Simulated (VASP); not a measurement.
# Self-consistent run: which plane-wave cutoff (eV) is enough?

VASP 6.6.1, self-consistent run. Wanted: energy within 10 meV/atom.

Each entry is the loosest tested value from which on all tighter ones lie within half of the tolerance of the tightest run of that material's series.

| Material | Functional | Plane-wave cutoff (eV) |
|---|---|---|
| GeS (Pm) | r2SCAN | 310 |
| Os (P-3m1) | PBEsol | 340 |
| Cu (I4/mmm) | PBEsol | 380 |
| Cu (I4/mmm) | PBE+TS | 380 |
| Nb (I4/mmm) | PBE+D3(BJ) | 440 |
| SnO₂ (R3m) | PBE+TS | 460 |
| LiTaO₃ (R3) | revPBE | 500 |
| C₂F₂ (molecule in box) | PBEsol | 600 |

Time and hardware: 8 timed runs behind this needed 9.4 to 91 min of wall time each (median 28 min), on 1 to 8 MPI ranks of various AMD EPYC and Intel Xeon processors. The hosts were shared, so the times are rough.
